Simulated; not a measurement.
## Optical constants of WN$_{2}$

Level of theory: DFT PBE, scalar-relativistic, plane waves, PAW. Cutoff 420 eV, 12×12×12 k-points (Γ-centred), Gaussian smearing of 0.01 eV. No spin polarisation.

Relaxed structure:
```
CELL_PARAMETERS angstrom
1.50887 0.87115 5.77835
-1.50887 0.87115 5.77835
0.00000 -1.74229 5.77835
ATOMIC_POSITIONS crystal
W 0.00000 0.00000 0.00000
N 0.27335 0.27335 0.27335
N 0.72665 0.72665 0.72665
```

Spin–orbit coupling is left out, which matters for heavy elements.

Independent-particle response (no local fields, no excitons) on a 24×24×24 mesh, broadened by 0.1 eV. Light polarised along x. The bands above those solved add 0.13 to ε₁ at zero frequency; that share is added as a constant.

Question: Tabulate n, κ, the reflectivity and the absorption coefficient against photon energy.

Answer:
```tsv
E (eV)	n	κ	R	α (10⁵ cm⁻¹)
0.1	5.17	0.00	0.46	0.00
0.4	6.14	0.71	0.52	0.29
0.7	4.36	1.73	0.45	1.23
1.0	4.04	1.17	0.40	1.19
1.3	4.33	0.94	0.41	1.23
1.6	4.32	2.30	0.49	3.74
1.9	3.21	1.50	0.36	2.89
2.2	4.05	1.41	0.41	3.13
2.5	3.43	2.06	0.43	5.23
2.8	3.44	1.37	0.36	3.89
3.1	4.24	1.57	0.43	4.93
3.4	3.67	3.29	0.55	11.35
3.7	3.09	2.62	0.48	9.82
4.0	2.21	2.83	0.52	11.47
4.3	1.88	2.90	0.55	12.65
4.6	1.32	2.24	0.49	10.44
4.9	1.63	1.70	0.33	8.43
5.2	1.61	1.13	0.20	5.98
5.5	1.78	2.10	0.41	11.71
5.8	1.65	1.57	0.30	9.24
6.1	1.58	1.04	0.18	6.41
6.4	2.14	0.82	0.19	5.34
6.7	2.55	1.64	0.33	11.12
7.0	1.84	2.00	0.39	14.19
7.3	1.79	1.66	0.32	12.32
7.6	1.73	1.61	0.31	12.39
7.9	1.79	1.55	0.30	12.40
8.2	1.85	1.65	0.32	13.71
8.5	1.91	1.81	0.35	15.56
8.8	1.46	2.09	0.44	18.67
9.1	1.58	1.79	0.36	16.52
9.4	1.40	2.04	0.43	19.40
9.7	1.25	2.26	0.51	22.22
10.0	0.52	2.12	0.70	21.49
```

Question: Where is the highest local maximum of ε₂ between 0.3 and 10 eV?

Answer: At 3.4 eV, where ε₂ = 24.2.

Question: How do the static value and the gaps compare?

Answer: ε₁(0) = 26.37; on the self-consistent k mesh the Kohn–Sham gap is 0.33 eV and the least direct gap 0.43 eV.

Cost: 1 run of about 8.3 core-minutes, on Arm Neoverse V1 (shared hosts).